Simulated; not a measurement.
## Fe on a Ga site in Ga2O3

Method: DFT LDA, scalar-relativistic, plane waves, PAW. Run with 420 eV cutoff, 2×2×2 k-mesh, shifted by half a step, Gaussian smearing of 0.01 eV, collinear spin.

Host crystal, relaxed:

```xyz
10
Lattice="6.0675 -1.5079 0.0008 6.0675 1.5079 0.0008 -1.3670 0.0000 5.5862" Properties=species:S:1:pos:R:3 pbc="T T T"
Ga    3.2021    0.0000    3.8310
Ga    7.5660    0.0000    1.7569
Ga   10.7543    0.0000    1.1463
Ga    0.0138    0.0000    4.4415
O     5.0936    0.0000    4.1581
O     5.6745    0.0000    1.4297
O     9.4363    0.0000    2.4470
O     1.3318    0.0000    3.1409
O     1.8612    0.0000    0.6111
O     8.9069    0.0000    4.9767
```

Supercell of 40 atoms, rows in host cell vectors: 1 0 1; -1 2 0; -2 2 1. Atoms relax at the host's cell from a start displaced at random by 0.06 Å near the defect, so other minima may exist. The cell is small, so energies carry finite-size errors of tenths of an eV. The host's Kohn–Sham gap is 2.49 eV.

Defect: Fe on a Ga site at (0.341, 0.341, 0.686) of the host cell.

Q: Does the neutral defect carry a moment, and how do its surroundings relax?

A: It changes the cell's moment by 5.00 μB. The nearest neighbours before are 1 O at 1.92 Å, 2 O at 1.93 Å, 1 O at 1.99 Å, 2 O at 2.05 Å; after relaxation the atoms near the site are 2 O at 1.92 Å, 1 O at 1.93 Å, 1 O at 2.05 Å, 2 O at 2.12 Å; the largest move is 0.06 Å.

Cost: 2 runs of about 38 core-minutes in all, on AMD EPYC (Zen 3) (shared hosts).